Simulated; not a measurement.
# TiNi (P4/nmm): further runs

Runs on TiNi. Level: PBEsol. Tasks: single point.

Program: an electronic-structure code. These are calculated values, not measurements. Logs are shortened: lines on timing, memory, paths and dates and some standing lists are left out, and cuts for length are marked.

## (1) Starting point

Symmetry: P4/nmm, No. 129, tetragonal system. Conventional cell: a = 3.822 Å, b = 3.822 Å, c = 3.636 Å, α = 90.00°, β = 90.00°, γ = 90.00°. Ni (site symmetry -4m2) is surrounded by 8 Ti at 2.59 to 2.69 Å and 4 Ni at 2.70 Å. Ti (site symmetry 4mm) has 8 Ni at 2.59 to 2.69 Å and 4 Ti at 2.71 Å as nearest neighbours.

The cell comes from a database or a generator and needn't be the stable form of this composition.

## (2) Single point, PBEsol, collinear spin, ferromagnetic start

The input, input.yaml:

```yaml
crystal:
  lattice:
    - [3.821946, 0.0, 0.0]
    - [0.0, 3.821946, 0.0]
    - [0.0, 0.0, 3.63625]
  atoms:
    - { symbol: Ni, position: [0.0, 0.0, 0.0], spin: 0.75 }
    - { symbol: Ni, position: [0.5, 0.5, 0.0], spin: 0.75 }
    - { symbol: Ti, position: [0.5, 0.0, 0.519199], spin: 0.75 }
    - { symbol: Ti, position: [0.0, 0.5, 0.480801], spin: 0.75 }
hamiltonian:
  xc: pbesol
  pseudopotentials: { kind: paw }
magnetization:
  spin_polarized: true
  initial_magnetization: 3.0
  spin_locking: { lock_magnetization: hard }
kpoints:
  mp_grid: { grid: [6, 6, 6] }
scf:
  occupations: { method: fermi_dirac, width: 0.05 }
  lower_state_search: "off"
output:
  forces: true
  stress: true
  eigenvalues: true
  write_density: true
  write_potential: true
  elf: true
  volumetric_format: npy
```

Potentials or basis: built-in PAW.

On the command line:

```
$ dft run input.yaml --threads 2 --pin off --max-ram 5632MiB --backend cpu --events-out ev --progress --plain --runs-dir out
```

The program printed:

```text
Warning: output.stress: scf.convergence.dr2_threshold = 1e-7 eV (the SCF's general default) is looser than the 4e-10 eV advised for a printed stress (1e-10 eV for each atom of the cell: 4). What an SCF threshold leaves in a stress goes as its square root, and in the free energy as the threshold itself, and one threshold admits the most on a small cell: of the crystals measured, under no hybrid functional and no lock of the moments, on runs that ended without the residual-converged pass, on stresses that held no estimate of that error, the worst erred by over 100 MPa in a component at 1e-7 eV an atom and by under 5 at 1e-10. Set scf.convergence.dr2_threshold to 4e-10 eV or tighter. The threshold is an SCF's pass mark: one that does not reach it within its budget of iterations ends unconverged, or closes short of it on a stop that the run arms, and scf.convergence.dr2_threshold's page says what that costs each kind of run
Warning: RAYON_NUM_THREADS=2 ignored (pool sized by the plan → 2); use --threads N
Engine: dft, aarch64-unknown-linux-gnu
Pseudopotentials: kind: paw
Pseudopotential: Ni, paw, valence charge 18, recommended cutoff 420 eV (normal), Ni.paw
Pseudopotential: Ti, paw, valence charge 12, recommended cutoff 420 eV (normal), Ti.paw
Functional definition: PBEsol
  exchange = pbesol_x
  correlation = pbesol_c
Crystal: 4 atoms, lattice volume = 53.116 Å³
Basis set: ecut = 420 eV, 1029 PW (Γ), exchange–correlation on 54×54×50 points (8 copies of the dense FFT grid, shifted against one another)
Bands: 38, of which v1, the nominal top of the filled ones, is band 30 counted from 1 (29 counted from 0)
Symmetry: 16 space group operations
Space group: P4/nmm (ITA 129), of the structure as read, at distance tolerance 3.8e-5 Å
Magnetic group: BNS 129.411 (UNI 1071), of the structure as read, at distance tolerance 3.8e-5 Å
k-points: 40 of 216
Non-local potential: Ni, projectors of the file, l = 0: 3, l = 1: 2, l = 2: 3, l = 3: 1
Non-local potential: Ti, projectors of the file, l = 0: 3, l = 1: 2, l = 2: 3, l = 3: 1
PAW form: soft (Blöchl's): semilocal exchange-correlation on the pseudo side does not see the compensation charge
PAW frozen core: Ni, regenerated for the run's functional, and the local potential with it (the file was generated under x = pbe(κ = 0.804, μ = 0.2195149727645171), c = pbe(β = 0.06672455060314922))
PAW frozen core: Ti, regenerated for the run's functional, and the local potential with it (the file was generated under x = pbe(κ = 0.804, μ = 0.2195149727645171), c = pbe(β = 0.06672455060314922))
PAW one-centre angular grid: Ni, 590 points (default); XC on 64 Gauss nodes
PAW one-centre angular grid: Ti, 590 points (default); XC on 64 Gauss nodes
Initial density: superposition of atomic densities (chi_scale 0.1, normalization cell)
Starting moments: Σ|m| = 3 μB on 4 of 4 sites
Initial wavefunctions: pseudopotential atomic-orbital guess
Functional: x = pbesol(κ = 0.804, μ = 0.12345679012345678), c = pbesol(β = 0.046)
SCF iter   1: F=—  HF=-16559.703422 eV  |F-HF|=—  |Δ(HF+E_count)|=         —  Δρ=7.07e-2 (↑5.07e-2 ↓7.07e-2)  dr2=8.22e0  dr2_m=3.76e-1  M=3.000 μB ∫|m|=3.000 μB  β_m=0.30  ethr=3.10e-3  ⟨swp⟩=3.9  Hψ=9211  notcnv=0
preconditioner: auto → Kerker (q_TF=auto, 2.784 Å⁻¹)  [metal: Δε(μ)=0.029 eV  Ē_g=5.027 eV  σ=0.050 eV  W_gap=0.14  n_scr=18 (ndim 8)  ℏωp=27.0 eV  f_vac=0.000  D(μ)=3.56/eV (n_scr^D=32)]
spin=Collinear: Kerker preconditioning applied to the charge; magnetization (m = ρ↑ − ρ↓) channel mixes plain (no charge-response kernel on spin).
SCF iter   2: F=—  HF=-16559.037768 eV  |F-HF|=—  |Δ(HF+E_count)|=   6.66e-1  Δρ=4.62e-2 (↑4.62e-2 ↓3.64e-2)  dr2=1.86e0  dr2_m=7.63e-2  M=3.000 μB ∫|m|=3.000 μB  β_m=0.28  ethr=3.10e-3  ⟨swp⟩=2.4  Hψ=5226  notcnv=0  defer=108
SCF iter   3: F=—  HF=-16558.828011 eV  |F-HF|=—  |Δ(HF+E_count)|=   2.10e-1  Δρ=3.22e-2 (↑1.91e-2 ↓3.22e-2)  dr2=1.37e0  dr2_m=1.18e-1  M=3.000 μB ∫|m|=3.000 μB  β_m=0.32  ethr=3.09e-3  ⟨swp⟩=2.0  Hψ=4652  notcnv=0  defer=103
SCF iter   4: F=—  HF=-16558.707774 eV  |F-HF|=—  |Δ(HF+E_count)|=   1.20e-1  Δρ=1.03e-2 (↑1.03e-2 ↓8.63e-3)  dr2=4.21e-2  dr2_m=2.84e-2  M=3.000 μB ∫|m|=3.000 μB  β_m=0.66  ethr=2.29e-3  ⟨swp⟩=2.1  Hψ=4219  notcnv=0  defer=91
SCF iter   5: F=—  HF=-16558.738453 eV  |F-HF|=—  |Δ(HF+E_count)|=   3.07e-2  Δρ=1.13e-2 (↑4.82e-3 ↓1.13e-2)  dr2=1.51e-1  dr2_m=8.41e-3  M=3.000 μB ∫|m|=3.000 μB  β_m=0.66  ethr=7.02e-5  ⟨swp⟩=2.5  Hψ=5499  notcnv=0  defer=89
SCF iter   6: F=—  HF=-16558.729052 eV  |F-HF|=—  |Δ(HF+E_count)|=   9.40e-3  Δρ=5.30e-3 (↑1.64e-3 ↓5.30e-3)  dr2=2.51e-2  dr2_m=1.73e-3  M=3.000 μB ∫|m|=3.001 μB  β_m=0.83  ethr=7.02e-5  ⟨swp⟩=2.0  Hψ=4462  notcnv=0  defer=89
SCF iter   7: F=—  HF=-16558.727673 eV  |F-HF|=—  |Δ(HF+E_count)|=   1.38e-3  Δρ=7.87e-4 (↑7.87e-4 ↓2.24e-4)  dr2=4.24e-4  dr2_m=4.00e-5  M=3.000 μB ∫|m|=3.001 μB  β_m=0.92  ethr=4.18e-5  ⟨swp⟩=1.6  Hψ=3419  notcnv=0  defer=89
SCF iter   8: F=—  HF=-16558.727667 eV  |F-HF|=—  |Δ(HF+E_count)|=   5.71e-6  Δρ=1.48e-4 (↑1.48e-4 ↓6.66e-5)  dr2=2.25e-5  dr2_m=1.28e-6  M=3.000 μB ∫|m|=3.001 μB  β_m=0.92  ethr=7.07e-7  ⟨swp⟩=1.5  Hψ=3213  notcnv=0  defer=89
SCF iter   9: F=—  HF=-16558.727675 eV  |F-HF|=—  |Δ(HF+E_count)|=   7.27e-6  Δρ=1.34e-4 (↑8.04e-5 ↓1.34e-4)  dr2=1.76e-5  dr2_m=3.93e-7  M=3.000 μB ∫|m|=3.001 μB  β_m=0.96  ethr=3.74e-8  ⟨swp⟩=2.0  Hψ=3924  notcnv=0  defer=89
SCF iter  10: F=—  HF=-16558.727674 eV  |F-HF|=—  |Δ(HF+E_count)|=   1.16e-6  Δρ=4.51e-5 (↑2.09e-5 ↓4.51e-5)  dr2=1.45e-6  dr2_m=8.32e-8  M=3.000 μB ∫|m|=3.001 μB  β_m=0.82  ethr=2.93e-8  ⟨swp⟩=1.0  Hψ=2951  notcnv=0  defer=89
iter 11 did not close the SCF: its close was put off for a magnetic moment that had not settled (scf_convergence_deferred on its scf_iter line)
SCF iter  11: F=-16558.727673 eV  HF=-16558.727673 eV  |F-HF|=4.41e-8  |Δ(HF+E_count)|=   1.53e-7  Δρ=1.07e-5 (↑2.87e-6 ↓1.07e-5)  dr2=5.39e-8  dr2_m=1.00e-8  M=3.000 μB ∫|m|=3.001 μB  β_m=0.91  ethr=1.67e-10  ⟨swp⟩=9.6  Hψ=19029  notcnv=0
SCF iter  12: F=-16558.727673 eV  HF=-16558.727673 eV  |F-HF|=8.52e-9  |Δ(HF+E_count)|=   4.05e-9  Δρ=3.67e-6 (↑1.40e-6 ↓3.67e-6)  dr2=9.41e-9  dr2_m=6.85e-10  M=3.000 μB ∫|m|=3.001 μB  ethr=8.98e-11  ⟨swp⟩=5.1  Hψ=16028  notcnv=0
SCF 1 converged in 12 iterations: F = -16558.727673 eV  dr2 = 9.41e-9
SCF converged after 12 iterations
Stability checked in part: among states of this total moment the steps that led to this state did not find it unstable. No probe was made; neither looks for a lower state of another moment (fixed_total_moment; see scf.lower_state_search)
Magnetization: 3.0000 μB (31.5000 up, 28.5000 down)
Absolute magnetization: 3.0006 μB (∫|ρ↑−ρ↓|, with the PAW one-centre terms)
Spin contamination: 0.0083 ħ² per cell (⟨S²⟩ above its minimum at these occupations)
Per-site moments (μB) at R_I (Å): [(0.4219397999627184, 1.068400074672965), (0.4219397999627186, 1.068400074672965), (0.7840787027991076, 1.068400074672965), (0.7840787027991083, 1.068400074672965)]
Free energy (F): -16558.727673 eV
Harris-Foulkes:  -16558.727673 eV  (|F-HF|=8.52e-9)
Internal energy: -16558.690413 eV  (E = F + TS)
E sigma→0 (E₀):  -16558.709043 eV
Entropy (-TS):   -0.037260 eV (-9.315 meV/atom)
Fermi energy:    16.152499 (↑ 16.498468, ↓ 15.806530) eV
--- Per-component energies (eV) ---
  E_band       = -887.751917
  E_kinetic    = 1115.251332
  E_local      = -9165.250055  (includes V_loc(G=0)·N_el)
  E_nonlocal   = 1288.021832
  E_hartree    = 3862.187447
  E_xc         = -364.602802
  E_vxc        = -464.654446  (∫ρ·V_xc dr)
  E_paw        = -5233.420016  (= ΣΔE_a)
  E_vpaw       = -1385.487148  (= ΣTr[D̂ρ^β])
  E_aug_tail   = 0.001183  (compensation charges beyond the density's cutoff)
  E_ewald      = -8061.552681
  E_core_change = 0.673346  (= ΣΔE_core)
  E_smearing   = -0.037260  (= −TS)
  E_closure    = 0.000000  (closes the sum)
  Σ components = -16558.727673   (vs F -16558.727673, Δ=0.00e0)
--- Forces (eV/Å), atoms counted from 1 ---
  atom   1  Ni     0.00000000     0.00000000     0.00000000
  atom   2  Ni     0.00000000     0.00000000    -0.00000000
  atom   3  Ti     0.00000000     0.00000000    -0.21070848
  atom   4  Ti     0.00000000     0.00000000     0.21070848
  max |Σ_I F_I| component: 2.78e-17 eV/Å
--- Stress (GPa, compression-positive) ---
        0.436355       0.000000       0.000000
        0.000000       0.436355       0.000000
        0.000000       0.000000      -6.583380
  P = ⅓ Tr σ = -1.9036 GPa (-19.036 kbar)
--- Band table (eV; the first three rows and the last of 80) ---
  k-point 0 ↑: bands = ["-87.1100", "-87.1029", "-47.6833", "-47.6747", "-47.6352", "-47.6352", "-47.5932", "-47.5932", "-40.5944", "-40.4032", "-17.2124", "-17.2124", "-16.9317", "-16.7736", "-16.6071", "-16.6071", "8.3277", "11.7089", "11.9959", "12.2837", "12.4765", "12.6909", "12.6909", "14.2121", "14.2121", "14.9396", "15.2102", "15.3841", "16.0520", "16.5214", "18.1190", "18.1190", "18.2870", "18.3418", "18.3418", "18.9357", "18.9357", "19.4842"]
  k-point 1 ↑: bands = ["-87.1100", "-87.1029", "-47.6839", "-47.6749", "-47.6351", "-47.6351", "-47.5932", "-47.5932", "-40.5930", "-40.4027", "-17.2123", "-17.2123", "-16.9459", "-16.7831", "-16.6070", "-16.6070", "8.6927", "11.9685", "12.0691", "12.4598", "12.5909", "12.8114", "12.8114", "14.2670", "14.2670", "14.9518", "15.2106", "15.2259", "15.8061", "16.0641", "16.5466", "16.5466", "18.2313", "18.6778", "18.6778", "19.0301", "19.4589", "20.2101"]
  k-point 2 ↑: bands = ["-87.1100", "-87.1029", "-47.6850", "-47.6754", "-47.6350", "-47.6350", "-47.5931", "-47.5931", "-40.5903", "-40.4016", "-17.2121", "-17.2121", "-16.9742", "-16.8021", "-16.6068", "-16.6068", "9.7051", "12.0500", "12.6733", "12.8330", "12.8709", "13.1596", "13.1596", "14.3875", "14.3875", "14.8395", "14.8594", "14.9659", "15.1160", "15.2115", "15.2333", "15.2333", "17.8310", "18.2129", "18.2129", "18.6772", "19.4074", "20.2742"]
  k-point 39 ↓: bands = ["-86.6488", "-86.6488", "-47.2386", "-47.2386", "-47.1912", "-47.1912", "-47.1402", "-47.1402", "-39.7494", "-39.7494", "-16.4915", "-16.4915", "-16.2494", "-16.2494", "-15.7417", "-15.7417", "12.0583", "12.0583", "12.7885", "12.7885", "14.4023", "14.4023", "14.5089", "14.5089", "14.5225", "14.5225", "16.2500", "16.2500", "16.3486", "16.3486", "16.9148", "16.9148", "17.1195", "17.1195", "18.9218", "18.9218", "19.6669", "19.6669"]
```

Run time: 7.3 s. Hardware: 2 threads of Arm Neoverse V2, shared host; peak memory 0.42 GiB.

Results:

| Property | Result |
| --- | --- |
| Free energy | -16558.7277 eV |
| Pressure | -1.9 GPa |
| Largest force | 0.211 eV/Å |
| Net moment | 3.00 μB per cell |
| Absolute moment | 3.00 μB per cell |
| Site moments | Ni +0.42; Ti +0.78 μB |

Forces on the atoms (eV/Å):
```
Ni   0.000  0.000  0.000
Ni   0.000  0.000  0.000
Ti   0.000  0.000 -0.211
Ti   0.000  0.000  0.211
```

Stress tensor (GPa, compression positive):
```
 0.44  0.00  0.00
 0.00  0.44  0.00
 0.00  0.00 -6.58
```

Caveat: the total moment is fixed, so each spin has its own Fermi level; the PAW data sets come from PBE, with cores solved anew for the run's functional, which leaves a small shift of forces and pressure; the thresholds are loose for stress.

[end of part 1 of 3]
